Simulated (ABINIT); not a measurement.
# CuO (Tenorite) (C2/c) in ABINIT: notebook, part 2 of 2

ABINIT 10.8.3 (patched build).

## Step 5: Single point, PBE

run.abi

```
# Pseudopotentials
pp_dirpath "./"
pseudos "Cu.GGA_PBE-JTH.xml, O.GGA_PBE-JTH.xml"

# Structure
acell 3*1.0
rprim
     4.4254551250    -3.2338883171     0.0000000000
     4.4254551250     3.2338883171     0.0000000000
    -1.6063190351     0.0000000000     9.5579879301
ntypat 2
znucl 29 8
natom 4
typat 1 1 2 2
xred
     0.5000000000     0.0000000000     0.5000000000
     0.0000000000     0.5000000000     0.0000000000
     0.4184000000     0.5816000000     0.7500000000
     0.5816000000     0.4184000000     0.2500000000
chkprim 0
chksymtnons 0
tolsym 1.0e-6

# Plane-wave basis
ecut 26.0
pawecutdg 48.0
pawxcdev 0

# k points
kptopt 1
ngkpt 8 8 4
nshiftk 1
shiftk 0.0 0.0 0.0

# Exchange and correlation
ixc 11

# Bands and occupations
nband 30
occopt 3
tsmear 0.05 eV

# SCF cycle
nstep 100
tolvrs 1.0e-9

# Output
iomode 3
prtwf 0
prteig 0
prtebands 0
prtden 1
prtvha 1
prtvclmb 1
prtpot 1
```

Potentials or basis: JTH PAW PBE v2.0.

Launch:

```sh
abinit run.abi > log 2>&1
```

run.abo:

```text
.Version 10.8.3 of ABINIT
 Symmetries : space group C2/c (# 15); Bravais mC (1-face-center monocl.)
================================================================================
 Values of the parameters that define the memory need of the present run
     intxc =       0    ionmov =       0      iscf =      17    lmnmax =      18
     lnmax =       6     mgfft =      48  mpssoang =       3    mqgrid =    3001
     natom =       4  nloc_mem =       2    nspden =       1   nspinor =       1
    nsppol =       1      nsym =       4    n1xccc =       1    ntypat =       2
    occopt =       3   xclevel =       2
       mpw =        1746          nfft =       34992          nkpt =          78
 PAW method is used; the additional fine FFT grid is defined by:
   mgfftf=        64    nfftf =     82944
================================================================================
================================================================================

--------------------------------------------------------------------------------
------------- Echo of variables that govern the present computation ------------
--------------------------------------------------------------------------------
 -outvars: echo values of preprocessed input variables --------
            acell      1.0000000000E+00  1.0000000000E+00  1.0000000000E+00 Bohr
              amu      6.35460000E+01  1.59994000E+01
          chkprim           0
      chksymtnons           0
             ecut      2.60000000E+01 Hartree
                       outvar_i_n : Printing only first  50 k-points.
              ixc          11
[... 263 lines left out ...]
Total energy DC (eV): -9.41628098150377E+04
...

 Cartesian components of stress tensor (hartree/bohr^3)
  sigma(1 1)= -1.81824632E-04  sigma(3 2)=  0.00000000E+00
  sigma(2 2)= -2.27722468E-04  sigma(3 1)=  3.70594904E-05
  sigma(3 3)= -1.56551831E-04  sigma(2 1)=  0.00000000E+00

-Cartesian components of stress tensor (GPa)         [Pressure=  5.5517E+00 GPa]
- sigma(1 1)= -5.34946536E+00  sigma(3 2)=  0.00000000E+00
- sigma(2 2)= -6.69982633E+00  sigma(3 1)=  1.09032785E+00
- sigma(3 3)= -4.60591388E+00  sigma(2 1)=  0.00000000E+00

== END DATASET(S) ==============================================================
================================================================================

 -outvars: echo values of variables after computation  --------
            acell      1.0000000000E+00  1.0000000000E+00  1.0000000000E+00 Bohr
           etotal     -4.2814884088E+02
            fcart     -0.0000000000E+00 -0.0000000000E+00 -0.0000000000E+00
                      -0.0000000000E+00 -0.0000000000E+00 -0.0000000000E+00
                       3.1525123808E-19 -5.1756634508E-03  8.2556990878E-20
                      -3.1525123808E-19  5.1756634508E-03 -8.2556990878E-20
            rprim      4.4254551250E+00 -3.2338883171E+00  0.0000000000E+00
                       4.4254551250E+00  3.2338883171E+00  0.0000000000E+00
                      -1.6063190351E+00  0.0000000000E+00  9.5579879301E+00
           strten     -1.8182463205E-04 -2.2772246846E-04 -1.5655183074E-04
                       0.0000000000E+00  3.7059490446E-05  0.0000000000E+00
           xangst      7.4591128610E-01 -8.5564999943E-01  2.5289346956E+00
                       1.1709249992E+00  8.5564999943E-01  0.0000000000E+00
                       1.7043294288E+00  2.7928415981E-01  3.7934020434E+00
                       2.1293431419E+00 -2.7928415981E-01  1.2644673478E+00
             xred      5.0000000000E-01 -1.0728731168E-17  5.0000000000E-01
                      -7.0879119052E-18  5.0000000000E-01  0.0000000000E+00
                       4.1840000000E-01  5.8160000000E-01  7.5000000000E-01
                       5.8160000000E-01  4.1840000000E-01  2.5000000000E-01
 Calculation completed.
```

What came out:

| Property | Result |
| --- | --- |
| Free energy | -11650.5235 eV |
| Pressure | 5.6 GPa |
| Largest force | 0.266 eV/Å |
| Band gap on the k mesh | none (metal or under the smearing width) |
| Valence electrons inside the program's atomic spheres | Cu 17.31; O 4.51 |

Forces in eV/Å, atoms in the order of the input:
```
Cu   0.000  0.000  0.000
Cu   0.000  0.000  0.000
O    0.000 -0.266  0.000
O    0.000  0.266  0.000
```

Levels at points of the mesh, in eV from the Fermi level:
```
           k point  band 22  band 23  band 24  band 25  band 26  band 27  band 28  band 29
(0.00, 0.00, 0.00)    -2.23    -2.17    -1.67     0.19     0.93     1.68     5.97     8.12
(0.50, 0.00, 0.00)    -1.62    -1.53    -1.42    -0.01     0.24     4.80     6.25     6.91
(0.50, 0.50, 0.00)    -2.14    -1.67    -1.23    -0.67     1.06     3.27     7.04     8.44
(0.00, 0.00, 0.50)    -2.24    -1.54    -1.54     0.23     0.23     3.89     3.89    11.64
(0.50, 0.00, 0.50)    -2.16    -1.74    -1.62    -0.10     0.73     5.05     6.49     8.00
(0.50, 0.50, 0.50)    -1.67    -1.32    -1.32    -0.43    -0.43     5.15     5.15     8.97
```

Caveat: the run has no spin polarisation; semilocal functionals often make such compounds metallic where correlation or magnetic order opens a gap, which also shifts bond lengths. With open d or f shells a metallic result of PBE can be an artefact of self-interaction; +U or a hybrid may open a gap.

## Step 6: Summary

```tsv
potentials or basis	cutoff (eV)	fine-grid cutoff	gap on the mesh (eV)	pressure (GPa)	largest force (eV/Å)
SG15 NC PBE v1.2	1143	-	none	5.8	0.26
unnamed-code NC PBE	1252	-	none	5.7	0.27
SPMS NC PBE v1.0	1088	-	none	6.0	0.28
JTH PAW PBE v2.0	707	1306.15 eV	none	5.6	0.27
```

Alike in all rows: task single point; level PBE; no spin polarisation; cell as given; k mesh 8 × 8 × 4; smearing fermi-dirac 0.05 eV.

Caveats: the run has no spin polarisation; semilocal functionals often make such compounds metallic where correlation or magnetic order opens a gap, which also shifts bond lengths.

Absolute energies hang on the potentials; compare differences alone.
